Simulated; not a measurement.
SiTe2 under changes of volume

One of the cells (29.516 Å³/atom); the others are scaled copies at fixed shape and fractional positions:

```xyz
3
Lattice="3.8005 0.0000 0.0000 -1.9002 3.2913 0.0000 0.0000 0.0000 7.0791" Properties=species:S:1:pos:R:3 pbc="T T T"
Te    1.9002    1.0971    1.6041
Te    0.0000    2.1942    5.4750
Si    0.0000    0.0000    0.0000
```

The cell comes from a database or a generator and needn't be the stable form of this composition.

* Program: an electronic-structure code
* Functional: r2SCAN
* Potentials or basis: all-electron LAPW, scalar-relativistic
* Cutoff: 183 eV (chosen from the basis error)
* Basis error allowed: 0.002 eV/atom
* k mesh: 8 × 8 × 4
* Occupations: fermi-dirac, width 0.05 eV
* Spin: no spin polarisation

```csv
volume (Å³/atom),energy over the lowest point (meV/atom),pressure (GPa),largest force (eV/Å)
27.745,20.65,4.0,0.611
28.336,8.79,2.5,0.412
28.926,2.08,1.2,0.229
29.516,0.00,0.0,0.060
30.107,?,?,?
30.697,7.75,-2.0,0.240
31.287,16.77,-2.8,0.372
```

What does the run at 30.107 Å³/atom give?

Energy over the lowest point 2.02 meV/atom; pressure -1.0 GPa; largest force 0.096 eV/Å.

Worked out: A Birch-Murnaghan fit of order 3 (a polynomial in V^(-2/3)) to the other rows has its minimum at 29.51 Å³/atom with B0 = V·E''(V) = 56 GPa and B' = 4.6 at fixed shape and positions, which overstates the stiffness. It gives 2.03 meV/atom at 30.107 Å³/atom, against the run's 2.02, and -dE/dV = -1.1 GPa, against -1.0.

Energies are extrapolated to zero smearing.

Time and hardware: 7 timed runs behind this (r2SCAN single point; inputs of 3 atoms) took 8.9 to 9.4 s of wall time each (median 9.2 s), on 2 threads of Arm Neoverse V1. Launch command: `dft run input.yaml --threads 2 --pin off --max-ram 8192MiB --backend cpu --events-out ev --progress --plain --runs-dir out`. The hosts were shared with other jobs. The program was a development build.
